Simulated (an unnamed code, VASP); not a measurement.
Given: the input of a run of the unnamed code on TePb.

The input input.yaml:

```yaml
crystal:
  lattice:
    - [0.0, 2.9993947043, 2.9993947043]
    - [2.9993947043, 0.0, 2.9993947043]
    - [2.9993947043, 2.9993947043, 0.0]
  atoms:
    - { symbol: Pb, position: [0.0, 0.0, 0.0], spin: 0.5, spin_axis: [0.0, 0.0, 1.0] }
    - { symbol: Te, position: [0.5, 0.5, 0.5] }
kpoints:
  mp_grid: { grid: [5, 5, 5] }
scf:
  occupations: { method: gaussian, width: 0.05 }
hamiltonian:
  xc: rpbe
  dispersion: d3bj
  pseudopotentials: { kind: all_electron, lapw: { basis_error: 0.0005 } }
magnetization:
  noncollinear: true
  spin_orbit: true
output:
  forces: true
  stress: true
relax:
  f_tol: 0.01
  max_steps: 60
  cell: {}
```

Potentials or basis: all-electron LAPW, relativistic spinors.

Run with:

```sh
$ dft run input.yaml --threads 1 --pin off --max-ram 2560MiB --backend cpu --events-out ev --progress --plain --runs-dir out
```

Problem. Set up the same calculation for VASP 6.6.1. Potentials there: VASP PAW PBE potentials, release 64 (Pb_d, Te).

Solution. As run (the cutoff follows the program's own potentials):

File INCAR:

```
SYSTEM = TePb
PREC = Accurate
ENCUT = 600
EDIFF = 1E-7
ISMEAR = 0
SIGMA = 0.05
LREAL = .False.
LASPH = .True.
NELM = 150
ALGO = Normal
ISIF = 3
LWAVE = .False.
LCHARG = .False.
LNONCOLLINEAR = .True.
MAGMOM = 0 0 0.5 0 0 0
LORBIT = 11
LSORBIT = .True.
GGA_COMPAT = .False.
LORBMOM = .True.
GGA = RP
IVDW = 12
IBRION = 2
NSW = 80
EDIFFG = -0.01
```

The input KPOINTS:

```
regular mesh
0
Gamma
  5 5 5
  0 0 0
```

Contents of POSCAR:

```
TePb
1.0
    0.0000000000      2.9993947043      2.9993947043
    2.9993947043      0.0000000000      2.9993947043
    2.9993947043      2.9993947043      0.0000000000
Pb Te
1 1
Direct
    0.0000000000      0.0000000000      0.0000000000
    0.5000000000      0.5000000000      0.5000000000
```

Potentials or basis: VASP PAW PBE potentials, release 64 (Pb_d, Te).

Launch:

```console
$ cat potpaw_PBE.64/Pb_d/POTCAR potpaw_PBE.64/Te/POTCAR > POTCAR
$ mpirun -np 1 vasp_ncl > vasp.out
```

Both were run:

|  | VASP | unnamed code | unnamed code less VASP |
| --- | --- | --- | --- |
| net moment per atom (μB) | 0.00 | 0.00 | 0.000 |
| relaxed volume (Å³/atom) | 26.55 | 26.43 | -0.122 |
| relaxed cell length with the largest relative difference (Å) | 4.219 | 4.213 | -0.0064 |
| energy change over the relaxation (meV/atom) | -2 | -3 | -1.1 |

The unnamed code ran all-electron here, so the differences hold the error of VASP's frozen core and of both bases.

Caveats: the k mesh is coarse (spacing up to 0.36 Å⁻¹), so the values aren't converged (VASP); the PAW data sets were made with another functional, which shifts forces and pressure a little (VASP); the starting moments weren't kept (unnamed code).

Cost of the runs:

- unnamed code: 201 s of wall time on 1 thread of an Intel Xeon 6975P-C (Granite Rapids), started by `dft run input.yaml --threads 1 --pin off --max-ram 2560MiB --backend cpu --events-out ev --progress --plain --runs-dir out`.

Each time is that of a single run on a shared host, so it is rough. The unnamed code's time covers its whole relaxation, of 5 steps. The unnamed code was a development build.
